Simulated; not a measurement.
# CsBr: a single-point run

Aim: a sound single-point run of CsBr. The structure is shown as the input types it.

The COD entry's cell or inner coordinates are ideal or old and differ from later refinements, so a difference from it is no clean test against experiment.

Method: DFT, r2SCAN, PAW with the program's default frozen-core files, scalar-relativistic; levels and slopes on a fine mesh, independent-particle optical spectra.

1 further run of the same task is left out (it didn't finish).

## 1. The system as given

Symmetry: Pm-3m, No. 221, cubic system. Conventional cell: a = 4.323 Å, b = 4.323 Å, c = 4.323 Å, α = 90.00°, β = 90.00°, γ = 90.00°. Cs (site symmetry m-3m) has 8 Br at 3.74 Å as nearest neighbours. Br (site symmetry m-3m) is surrounded by 8 Cs at 3.74 Å.

Coordinates:

```xyz
2
Lattice="4.3226 0.0000 0.0000 0.0000 4.3226 0.0000 0.0000 0.0000 4.3226" Properties=species:S:1:pos:R:3 pbc="T T T"
Cs    0.0000    0.0000    0.0000
Br    2.1613    2.1613    2.1613
```

## 2. Running it

input.yaml reads:

```yaml
crystal:
  lattice:
    - [4.32259209186, 0.0, 0.0]
    - [0.0, 4.32259209186, 0.0]
    - [0.0, 0.0, 4.32259209186]
  atoms:
    - { symbol: Cs, position: [0.0, 0.0, 0.0] }
    - { symbol: Br, position: [0.5, 0.5, 0.5] }
kpoints:
  mp_grid: { grid: [1, 1, 1] }
scf:
  occupations: { method: fixed }
  max_iter: 80
hamiltonian:
  xc: r2scan
  pseudopotentials: { kind: paw }
output:
  forces: true
  stress: true
  eigenvalues: true
  eigenstates:
    nscf_kmesh: { grid: [10, 10, 10] }
    de_dk: true
    e_range: [-9, 15.19308326231]
  optics:
    e_range: [0, 30]
    de: 0.2
    sigma: 0.2
    bands: { spectra_wanted_up_to: 30 }
    nscf_kmesh: { grid: [10, 10, 10] }
checkpoint:
  write: ck
  write_wavefunctions: false
```

On the command line:

```
$ dft run input.yaml --threads 1 --pin off --max-ram 3072MiB --backend cpu --events-out ev --progress --plain --runs-dir out
```

**Question.** How will this run end, and is anything wrong with its input?

The program finished normally. It gives a pressure of 16 GPa, which is large; a structure far from rest gives such values too, whatever the setting.

Look at the input: kpoints.mp_grid.grid is [1, 1, 1]. One k-point can't sample the Brillouin zone of so small a cell.

Run again and compare: set kpoints.mp_grid.grid to [6, 6, 6].

Of two timed runs behind this (inputs of 2 atoms), the shorter needed 42 s of wall time and the longer 43 s, on one thread of Intel Xeon 6975P-C (Granite Rapids). Of these: r2SCAN band structure, 43 s. The hosts were shared, and the program was a development build.
